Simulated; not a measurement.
WO3: iterations to self-consistency

The calculation used an electronic-structure code, DFT PBE, scalar-relativistic, plane waves, PAW.

```
W O
1.0
     3.87209    0.00000    0.00000
     0.00000    7.48009    0.00000
    -0.02336    0.00000    3.87419
W O
2 6
Direct
  0.05713 0.75000 0.94162
  0.94287 0.25000 0.05838
  0.48382 0.25000 0.01925
  0.51618 0.75000 0.98075
  0.00000 0.50000 0.00000
  0.00000 0.00000 0.00000
  0.98196 0.25000 0.51690
  0.01804 0.75000 0.48310
```

| Quantity | Value |
| --- | --- |
| plane-wave cutoff | 420 eV |
| Γ-centred k-mesh | 8×4×8 |
| occupation rule | Gaussian smearing, 0.02 eV |
| spin treatment | unpolarised |

Each run starts from superposed atomic densities and uses the program's default quasi-Newton mixer with a history of 8 with its automatic preconditioner, at most 120 iterations and the default threshold on the density residual; only the mixing step differs.

```csv
mixing step,iterations,converged,"density residual (eV) at iterations 1, 3, 5"
0.02,12,yes,48 1.3 0.14
0.05,12,yes,48 1.2 0.13
0.2,11,yes,48 0.71 0.082
0.8,12,yes,48 0.62 0.29
1,11,yes,48 3.5 0.21
```

This form isn't the usual stable structure of the compound.

Cost: 5 runs of about 5.3 core-minutes in all, on Intel Xeon Processor @ 2.50GHz (Skylake/Cascade Lake) (shared hosts).